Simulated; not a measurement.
Runs of the program on YN. Symmetry: Fm-3m, No. 225, cubic system. Conventional cell: a = 4.877 Å, b = 4.877 Å, c = 4.877 Å, α = 90.00°, β = 90.00°, γ = 90.00°. Y (site symmetry m-3m) is surrounded by 6 N at 2.44 Å. N (site symmetry m-3m) has 6 Y at 2.44 Å as nearest neighbours.

```csv
task,level,cell,points for each segment of the path,gap on the mesh (eV),pressure (GPa),relaxed volume (Å³/atom)
relaxation of cell and atoms,PBEsol,relaxed,-,(a),0.0,14.32
relaxation of cell and atoms,RPBE,relaxed,-,(b),0.0,15.07
band structure,RPBE,as given,14,0.29,6.2,-
band structure,PBEsol,as given,14,0.16,-2.1,-
relaxation of cell and atoms,RPBE+D3(BJ),relaxed,-,0.06,0.0,12.90
```

Alike in all rows: potentials or basis built-in PAW; no spin polarisation; k mesh 9 × 9 × 9; cutoff (eV) 420; smearing fermi-dirac 0.05 eV.

**Question.** Fill in the values left out.

**Answer.** (a) 0.14; (b) 0.35.

Caveats: the PAW data sets come from PBE, with cores solved anew for the run's functional, which leaves a small shift of forces and pressure; odd divisions of the mesh miss points on the zone boundary, where band edges often lie, so the gap on the mesh can be too wide (some runs); the plane-wave basis is chosen anew once the cell has moved, so the energies of steps on either side of that aren't comparable (some runs); the k mesh misses the band edges, so the gap on the mesh is wider than the one along the path (some runs); the volume moved by -11 % from the deposited cell, more than functionals usually miss (some runs).

A k mesh can miss the band edges, and the runs leave out spin-orbit coupling on Y.

Runs at the PBE level aren't shown here.

Wall-clock times with 2 atoms in the input: RPBE band structure, 0.99 s; PBEsol band structure, 1 s; PBEsol cell relaxation, 2.9 s; RPBE cell relaxation, 3.3 s; RPBE+D3(BJ) cell relaxation, 3.5 s. They ran on 2 threads of Arm Neoverse V2. Launch command: `dft run input.yaml --threads 2 --pin off --max-ram 5632MiB --backend cpu --events-out ev --progress --plain --runs-dir out`. This isn't a like-for-like benchmark. The hosts were shared, so the times are rough. The program was a development build.
